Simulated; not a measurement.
# RbLuS$_{2}$, a database entry at a rescaled volume

```
Lu S Rb
1.0
     2.00600    3.47450    0.00000
    -2.00600    3.47450    0.00000
     0.00000   -2.31633    7.65275
Lu S Rb
1 2 1
Cartesian
  0.0000 2.3163 3.8264
  0.0000 0.0000 5.2873
  0.0000 4.6327 2.3655
  0.0000 0.0000 0.0000
```

The numbers come from plane-wave PAW DFT: PBE, no spin polarisation, 420 eV, 7×7×7 Γ-centred k points, fermi-dirac occupations (width 0.1 eV). Nothing was relaxed.

**Charges.** Bader charges in e: Rb +0.78, Lu +1.94, S -1.36. In the mean Lu gives up most and S takes most.
**Contacts.** Lu–S at 2.74 Å: least valence density 0.30 e/Å³ and ELF 0.21 there. Rb–S at 3.31 Å: least valence density 0.09 e/Å³ and ELF 0.06 there, a closed-shell (ionic or weak) contact. These are pseudo-fields; inside the PAW spheres they differ from the all-electron ones.
**Stress.** The pressure is -0.4 GPa (compression positive), so with the atoms held at these fractions the cell is close to zero pressure.
**Electronic structure.** The gap is 2.33 eV, indirect (the least direct gap found is 3.11 eV).
**Forces.** The largest is on S2 (and as large on other atoms): 0.14 eV/Å, components (0.00, 0.00, -0.14). It makes 58° with the line to a nearest neighbour, Lu1 at 2.74 Å.

Origin: a database entry at a rescaled volume.

Timing: the run behind this (4 atoms in its input) took 43 s of wall time on one thread (processor not recorded). The program was a development build.
